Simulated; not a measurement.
Runs of the program on Bi2Te2S (Tetradymite). The structure is trigonal, space group R-3m (No. 166). Conventional cell: a = 4.325 Å, b = 4.325 Å, c = 30.071 Å, α = 90.00°, β = 90.00°, γ = 120.00°. Bi (site symmetry 3m) has 3 S at 3.06 Å and 3 Te at 3.13 Å as nearest neighbours. Te (site symmetry 3m) is surrounded by 3 Bi at 3.13 Å. Around S (site symmetry -3m) lie 6 Bi at 3.06 Å.

| task | level | cell | cutoff (eV) | points for each segment of the path | gap on the mesh (eV) | pressure (GPa) | largest force (eV/Å) |
| --- | --- | --- | --- | --- | --- | --- | --- |
| band structure | PBE | as given | 420 | 14 | 0.23 | -1.6 | 0.71 |
| band structure | PBEsol | as given | 420 | 14 | 0.17 | -4.0 | 0.77 |
| relaxation of cell and atoms | PBEsol | relaxed | 420 | - | (a) | 0.0 | - |
| band structure | r2SCAN | as given | 500 | 14 | 0.46 | -2.4 | 0.99 |
| band structure | LDA | as given | 420 | 14 | 0.15 | -5.2 | (b) |

Alike in all rows: potentials or basis built-in PAW; no spin polarisation; k mesh 7 × 7 × 7; smearing fermi-dirac 0.05 eV.

Task: Estimate the missing entries.

Result: (a) 0.08; (b) 0.84.

Caveats: spin-orbit coupling is left out, which as a rule narrows the gap of such compounds by several tenths of an eV; the PAW data sets come from PBE, with cores solved anew for the run's functional, which leaves a small shift of forces and pressure (some runs); odd divisions of the mesh miss points on the zone boundary, where band edges often lie, so the gap on the mesh can be too wide (some runs); the plane-wave basis is chosen anew once the cell has moved, so the energies of steps on either side of that aren't comparable (some runs).

A k mesh can miss the band edges, and the runs leave out spin-orbit coupling on Bi, Te.

Wall-clock times with 5 atoms in the input: PBE band structure, 30 s; PBEsol band structure, 32 s; LDA band structure, 47 s; r2SCAN band structure, 75 s; PBEsol cell relaxation, 87 s. They ran on one thread of Intel Xeon at 2.3 GHz. Launch command: `dft run input.yaml --threads 1 --pin off --max-ram 3584MiB --backend cpu --events-out ev --progress --plain --runs-dir out`. This isn't a like-for-like benchmark. The hosts were shared, and the program was a development build.
